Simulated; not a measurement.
# EuSi (Cmcm): the volume from the results

```
Eu Si
1.0
     2.30182   -5.54670    0.00000
     2.30182    5.54670    0.00000
     0.00000    0.00000    3.94655
Eu Si
2 2
Direct
  0.14181 0.85819 0.75000
  0.85819 0.14181 0.25000
  0.43493 0.56507 0.75000
  0.56507 0.43493 0.25000
```

The reference geometry is a structure from the Materials Project; nothing is relaxed.

Settings: PBE, 7×7×7 k mesh, Fermi–Dirac smearing of 0.05 eV. PAW means the program on its default frozen-core files. Site moments are integrated in spheres about the atoms. Start moments (μB): Eu1 7, Eu2 7.

The cell is scaled evenly, and every run starts from the same moments. Some of the runs:

| V/V₀ | cell moment (μB) | largest site moment (μB) | F − F(V₀) (meV/atom) |
| --- | --- | --- | --- |
| 0.7 | 14.01 | 6.54 | 642 |
| 0.88 | 14.18 | 6.69 | 57 |
| 1.2 | 14.27 | 6.86 | 147 |

Task: Another run of the series gave cell moment (μB) = 14.25, largest site moment (μB) = 6.79, F − F(V₀) (meV/atom) = 22. At which V/V₀ was it made?
A. 0.76
B. 1.12
C. 0.94
D. 0.82
E. 1.06

Result: E. V/V₀ = 1.06.

Task: Another run of the series gave cell moment (μB) = 14.21, largest site moment (μB) = 6.73, F − F(V₀) (meV/atom) = 8. At which V/V₀ was it made?
A. 1.12
B. 0.82
C. 0.76
D. 0.94
E. 1.06

Result: D. V/V₀ = 0.94.

The whole series:

```csv
V/V₀,cell moment (μB),largest site moment (μB),F − F(V₀) (meV/atom)
0.7,14.01,6.54,642
0.76,14.07,6.60,349
0.82,14.12,6.65,164
0.88,14.18,6.69,57
0.94,14.21,6.73,8
1,14.23,6.76,0
1.06,14.25,6.79,22
1.12,14.26,6.82,66
1.2,14.27,6.86,147
```

Without U a semilocal functional puts the f levels too near the Fermi level, which can change moments and the order of magnetic states; site and cell moments are spin moments. Under strong compression frozen cores are worth checking against an all-electron run. Spin–orbit coupling is left out although heavy atoms are present. With open f shells a run can end in a state that isn't the lowest. The magnetic state is the one that this cell and start allow. It needn't be the compound's measured order, which may need a larger cell or be absent.

Cost: 9 timed runs behind this (inputs of 4 atoms) took 12 to 20 s of wall time each (median 16 s), on 2 threads of Intel Xeon Platinum 8488C (Sapphire Rapids). Launch command: `dft run input.yaml --threads 2 --pin off --max-ram 6144MiB --backend cpu --events-out ev --progress --plain --runs-dir out`. The hosts were shared, so the times are rough. The program was a development build.
